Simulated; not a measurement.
# ThTeO: relaxation

The input file (plane waves):

```yaml
crystal:
  lattice:
    - [4.18297, 0.0, 0.0]
    - [0.0, 4.18297, 0.0]
    - [0.0, 0.0, 7.658645]
  atoms:
    - { symbol: Te, position: [0.25, 0.25, 0.6348] }
    - { symbol: Te, position: [0.75, 0.75, 0.3652] }
    - { symbol: Th, position: [0.25, 0.25, 0.17081] }
    - { symbol: Th, position: [0.75, 0.75, 0.82919] }
    - { symbol: O, position: [0.75, 0.25, 0.0] }
    - { symbol: O, position: [0.25, 0.75, 0.0] }
  symmetry: { tolerance: 0.0003 }
kpoints:
  mp_grid: { grid: [8, 8, 5], shift: [0, 0, 0] }
magnetization:
  spin_polarized: false
scf:
  occupations: { method: fermi_dirac }
  lower_state_search: "off"
hamiltonian:
  pseudopotentials: { kind: paw }
  xc: pbe
basis:
  ecutwfc: 420
  fft_grid_basis: typed
relax:
  max_steps: 60
  cell: { p_target: 0.0 }
  f_tol: 0.03
output:
  forces: true
  stress: true
  eigenvalues: true
  bader: true
  populations: true
  elf: true
  write_potential: true
  volumetric_format: npy
  dos:
    e_range: [-12, 8]
    de: 0.05
    projected: { site_lists: { O: [O], Te: [Te], Th: [Th] } }
checkpoint:
  read: saved_state
```

The command:

```bash
dft run input.yaml --threads 2 --pin off --max-ram 3584MiB --backend cpu --events-out ev --progress --plain --runs-dir out
```

Origin of the cell: a database entry, scaled a little.

The smearing width isn't typed, so it takes its default of 0.1 eV.

The saved state is a converged single point of the same cell.

Steps («new basis» is an SCF on plane waves selected anew at the same cell):

| step | ΔF (meV/atom) | max force component (eV/Å) | P (GPa) | volume (Å³) | SCF iterations | step was |
| --- | --- | --- | --- | --- | --- | --- |
| 1 | 0.0 | 0.524 | -2.66 | 134.01 | 5 | accepted |
| 2 | 15.0 | 1.299 | 5.41 | 127.35 | 8 | rejected |
| 3 | -6.3 | 0.202 | 0.22 | 131.15 | 10 | accepted |
| 4 | -6.7 | 0.094 | 0.05 | 131.65 | 5 | accepted |
| 5 | -6.8 | 0.005 | 0.01 | 131.88 | 5 | accepted |
| 6 | -6.4 | 0.005 | -0.01 | 131.88 | 6 | new basis |

The starting structure.

Space group P4/nmm (No. 129); the run's cell has a = 4.183 Å, b = 4.183 Å, c = 7.659 Å, α = 90.00°, β = 90.00°, γ = 90.00°. Shortest distances: O–Th 2.47 Å, O–O 2.96 Å, Te–Th 3.31 Å, O–Te 3.49 Å.

After:

Space group P4/nmm (No. 129); the run's cell has a = 4.137 Å, b = 4.137 Å, c = 7.704 Å, α = 90.00°, β = 90.00°, γ = 90.00°. Shortest distances: O–Th 2.44 Å, O–O 2.93 Å, Te–Th 3.30 Å, O–Te 3.48 Å, Te–Te 3.60 Å.

```xyz
6
Lattice="4.1373 0.0000 0.0000 0.0000 4.1373 0.0000 0.0000 0.0000 7.7044" Properties=species:S:1:pos:R:3 pbc="T T T"
Te    1.0343    1.0343    4.9004
Te    3.1030    3.1030    2.8039
Th    1.0343    1.0343    1.2870
Th    3.1030    3.1030    6.4174
O     3.1030    1.0343    0.0000
O     1.0343    3.1030    0.0000
```

```
Free energy lowered by                                                                 : 6.4 meV/atom
Volume change                                                                          : -1.59 %
Final pressure                                                                         : -0.01 GPa
Relaxation steps listed                                                                : 6
Formation energy (elements under the same functional, gases as molecules, uncorrected) : -2.609 eV/atom
Gap on the mesh                                                                        : 0.27 eV
```

Caveats: no spin-orbit coupling, though heavy elements are present; the relaxation held the start's symmetry, so the end may be a saddle point.

Time: 60 s on 2 threads of Intel(R) Xeon(R) Platinum 8488C (Sapphire Rapids), with other jobs on the host, peak memory 0.63 GiB, from a saved density.
